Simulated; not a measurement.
YCuO2, space group R-3m, a single point from an input typed as a dict

With the program through its Python package.

Notebook, run cell by cell (the value of a cell's last expression is shown):

**Cell 1**
```python
import warnings

import dft as az
import numpy as np
import pandas as pd
```

**Cell 2**
```python
warnings.simplefilter("ignore", az.DeckWarning)
```

**Cell 3**
```python
settings = {
    "crystal": {
        "lattice": [
            [1.765329, 1.019213, 5.672733],
            [-1.765329, 1.019213, 5.672733],
            [0.0, -2.038427, 5.672733],
        ],
        "atoms": [
            {"symbol": "Y", "position": [0.5, 0.5, 0.5]},
            {"symbol": "Cu", "position": [0.0, 0.0, 0.0]},
            {"symbol": "O", "position": [0.10644, 0.10644, 0.10644]},
            {"symbol": "O", "position": [0.89356, 0.89356, 0.89356]},
        ],
    },
    "kpoints": {"mp_grid": {"grid": [6, 6, 6]}},
    "hamiltonian": {"xc": "r2scan"},
    "scf": {"occupations": {"method": "fixed"}},
    "output": {"forces": True, "stress": True, "eigenvalues": True},
}

done = az.Session.from_dict(settings).plan().execute()
rep = done.report
```

**Cell 4**
```python
{key: value for key, value in rep.items() if isinstance(value, (int, float)) and "ev" in key}
```
Output:
```text
{'n_hpsi_unsolved_levels': 630,
 'gap_by_band_count_ev': 2.9234374456971235,
 'fermi_energy_ev': 8.393843388008026,
 'harris_foulkes_ev': -11633.316191781247,
 'scf_correction_max_component_ev_ang': 0.0003450471960574074,
 'free_energy_ev': -11633.31619173256,
 'internal_energy_ev': -11633.31619173256,
 'lagrangian_ev': -11633.31619173256,
 'energy_sigma0_ev': -11633.31619173256,
 'lagrangian_sigma0_ev': -11633.31619173256,
 'entropy_ts_ev': 0.0,
 'loop_fermi_energy_ev': 8.393843388008026,
 'occupations_fermi_energy_ev': 8.393843388008026}
```

**Cell 5**
```python
print("%-22s %14.5f eV" % ("F = E - TS", rep["free_energy_ev"]))
print("%-22s %14.5f eV" % ("E", rep["internal_energy_ev"]))
print("%-22s %14.5f eV" % ("Harris-Foulkes", rep["harris_foulkes_ev"]))
print("%-22s %14.5f eV" % ("Fermi level", rep["fermi_energy_ev"]))
```
Output:
```text
F = E - TS               -11633.31619 eV
E                        -11633.31619 eV
Harris-Foulkes           -11633.31619 eV
Fermi level                   8.39384 eV
```

**Cell 6**
```python
fermi = rep["fermi_energy_ev"]
print("levels less the Fermi level (eV) at the first k-points")
for k, levels in list(zip(rep["kpoints_frac"], rep["eigenvalues_ev"]))[:6]:
    print("k = ({:.3f}, {:.3f}, {:.3f})".format(*k))
    print("   ", " ".join(f"{e - fermi:.3f}" for e in levels))

# the stress is positive in compression
print("pressure by term (GPa)")
for term, tensor in rep["stress_terms_gpa"].items():
    if np.any(tensor):
        print(f"  {term:28s} {np.trace(np.array(tensor)) / 3:12.3f}")
print(f"  {'total':28s} {np.trace(np.array(rep['stress_gpa'])) / 3:12.3f}")
```
Output:
```text
levels less the Fermi level (eV) at the first k-points
k = (0.000, 0.000, 0.000)
    -114.798 -70.822 -70.553 -70.553 -42.469 -22.458 -21.563 -21.563 -19.144 -17.676 -6.090 -4.522 -4.522 -3.101 -2.276 -2.251 -2.251 -1.124 -1.124 -0.749 -0.749 3.040 5.279 5.279 6.290
k = (0.000, 0.000, 0.167)
    -114.798 -70.822 -70.553 -70.553 -42.450 -22.356 -22.028 -21.605 -18.660 -17.891 -5.826 -4.554 -4.333 -3.166 -2.857 -2.498 -1.722 -1.133 -1.051 -0.649 -0.641 3.408 4.941 5.674 6.077
k = (0.000, 0.000, 0.333)
    -114.798 -70.822 -70.554 -70.553 -42.412 -22.742 -22.048 -21.687 -18.516 -17.804 -5.262 -4.554 -3.921 -3.874 -2.973 -2.972 -1.400 -0.913 -0.721 -0.410 -0.387 3.574 4.725 5.683 6.461
k = (0.000, 0.000, -0.500)
    -114.798 -70.822 -70.554 -70.553 -42.392 -23.011 -21.890 -21.728 -18.763 -17.528 -4.906 -4.835 -3.623 -3.598 -3.401 -3.316 -1.408 -0.843 -0.282 -0.277 -0.030 2.923 4.664 6.019 6.858
k = (0.000, 0.167, 0.167)
    -114.798 -70.822 -70.553 -70.553 -42.450 -22.355 -22.028 -21.605 -18.668 -17.884 -5.820 -4.486 -4.359 -3.161 -2.959 -2.439 -1.776 -1.133 -1.050 -0.671 -0.586 3.444 4.967 5.672 5.984
k = (0.000, 0.167, 0.333)
    -114.798 -70.822 -70.553 -70.553 -42.421 -22.491 -22.197 -21.728 -18.250 -18.067 -5.448 -4.371 -4.155 -3.703 -2.956 -2.831 -1.281 -1.176 -0.823 -0.530 -0.458 3.661 4.949 5.446 6.357
pressure by term (GPa)
  kinetic                          1672.036
  hartree                          2538.920
  ewald                           -3468.957
  local_pseudopotential            -238.007
  nonlocal_pseudopotential         -391.919
  augmentation                      219.169
  nlcc                              -44.237
  xc                               -287.116
  augmentation_tail                  -0.027
  scf_correction                      0.003
  pulay_correction                    0.096
  total                              -0.040
```

**Cell 7**
```python
# forces in eV per angstrom
table = pd.DataFrame(rep["forces_ev_ang"], columns=["fx", "fy", "fz"])
table.insert(0, "atom", [site["symbol"] for site in rep["lattice"]["sites"]])
table.round(4)
```
Output:
```text
  atom   fx   fy      fz
0    Y -0.0  0.0  0.0000
1   Cu  0.0  0.0  0.0000
2    O -0.0  0.0 -0.0539
3    O  0.0 -0.0  0.0539
```

**Cell 8**
```python
used = rep["setup"]
print("cutoffs (eV):", used["ecut_ev"], used["ecutrho_ev"], " FFT grid:", used["fft_dense"])
print("cell volume {:.3f} A^3, {} symmetry operations".format(used["cell_volume_ang3"], used["n_sym_ops"]))
```
Output:
```text
cutoffs (eV): 500.0 2000.0  FFT grid: [27, 27, 45]
cell volume 61.240 A^3, 12 symmetry operations
```

Absolute energies stand on the zero of these potentials, so only differences at equal settings mean something. A total without «per atom» is that of the cell as typed. Spin is left out of this run. Semilocal gaps usually lie well under measured ones. The computed bands are complete only to about 5.2 eV above the Fermi level. With fixed filling the reported Fermi level is the top filled level among the k-points of the SCF. An absolute Fermi energy rests on an arbitrary zero of the periodic potential and has no direct meaning. Pressure is positive in compression. Without a Hubbard U or exact exchange, semilocal functionals often make such 3d compounds metallic or too weakly gapped. The structure comes from a database of computed cells and needn't be a stable or known phase. Gaps and levels are Kohn-Sham values on a finite set of k-points, without spin-orbit coupling. The whole script took 5.4 s on 1 thread of Intel(R) Xeon(R) 6975P-C (Granite Rapids) (shared host), peak memory 0.64 GiB.

(Lines on the test bed's own set-up are left out of the output.)
